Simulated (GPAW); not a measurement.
Crystal: TePb.

```
Pb Te
1.0
     4.00229    0.00000    0.00000
     0.00000    4.00229    0.00000
     0.00000    0.00000    4.00229
Pb Te
1 1
Direct
  0.00000 0.00000 0.00000
  0.50000 0.50000 0.50000
```

Measurements of this composition are mostly on another form, of space group No. 225.

```yaml
Program: GPAW 26.7.0
Task: relaxation of cell and atoms
Functional: LDA
Potentials_or_basis: the program's PAW data sets (release 1.2.1) made for this functional
Cutoff: 600 eV
Basis: pw
k_mesh: 7 × 7 × 7
Occupations: fermi-dirac, width 0.05 eV
Spin: no spin polarisation
```

At the start: pressure -4.2 GPa; volume 32.05 Å³/atom.

Question: How do energy, volume and symmetry change on relaxing?

Answer: Over 4 steps the energy falls by 44.3 meV/atom and the volume is 28.88 Å³/atom (-9.9 %); space group Pm-3m (No. 221, to 0.05 Å).

Step by step:
```tsv
step	energy change (eV)	largest force (eV/Å)	pressure (GPa)	volume (Å³)
1	0.0000	0.0000	-4.20	64.11
2	-0.0275	0.0000	-3.60	62.97
3	-0.0876	0.0000	0.44	57.21
4	-0.0886	0.0000	-0.02	57.77
```

Final structure:
```
Pb Te
1.0
     3.86569    0.00000    0.00000
     0.00000    3.86569    0.00000
     0.00000    0.00000    3.86569
Pb Te
1 1
Direct
  0.00000 0.00000 0.00000
  0.50000 0.50000 0.50000
```

Caveat: the real-space grid changes only in steps as the cell moves.

Run time: the LDA cell relaxation behind this (2 atoms in its input) needed 86 s of wall time on one thread of Arm Neoverse N1. The host was shared, so the time is rough.
